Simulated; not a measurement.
# Equilibrium volume of Ti by functional

```
Ti
1.0
    -1.64100    1.64100    1.64100
     1.64100   -1.64100    1.64100
     1.64100    1.64100   -1.64100
Ti
1
Direct
  0.00000 0.00000 0.00000
```

The cell is a measured one (Crystallography Open Database entry 9012924); the temperature and pressure of the measurement aren't taken into account, and nothing was relaxed.

All-electron LAPW, scalar-relativistic.

Numerical set-up: a Γ-centred 14×14×14 k mesh, Fermi–Dirac smearing of 0.05 eV, basis error target 0.25 meV/atom, no spin polarisation.

With PBE, a Birch–Murnaghan fit over five volumes gives V0 = 17.26 Å³/atom, B0 = 105.7 GPa and B0′ = 3.27. At the listed cell (17.68 Å³/atom) the functionals give these pressures:

| functional | P (GPa) |
| --- | --- |
| PBE | -2.40 |
| LDA | -10.80 |
| PBEsol | -6.66 |
| r²SCAN | -2.89 |

(1) Taking the stiffness at this cell, B = B0 + B0′P = 97.9 GPa, to hold for all functionals, estimate each one's zero-pressure volume for this shape.

Answers

(1) Murnaghan's form from the cell, V0 = V (1 − B0′P/B)^(−1/B0′), gives PBEsol 16.62, r²SCAN 17.19 Å³/atom, against 17.26 for PBE; in length, PBEsol -1.3 %, r²SCAN -0.2 % from PBE. Each functional's own stiffness differs, by 20 to 30 % at times, and the shifts of volume are uncertain by as much. LDA lies too far from zero pressure for this estimate.

Cost: 14 timed runs behind this took 6.4 to 8.7 s of wall time each (median 7.9 s), on one thread of Arm Neoverse V1 (where recorded). Launch command of the longest: `dft run input.yaml --threads 1 --pin off --max-ram 3072MiB --backend cpu --events-out ev --progress --plain --runs-dir out`. Some hosts were shared, and the program was a development build.
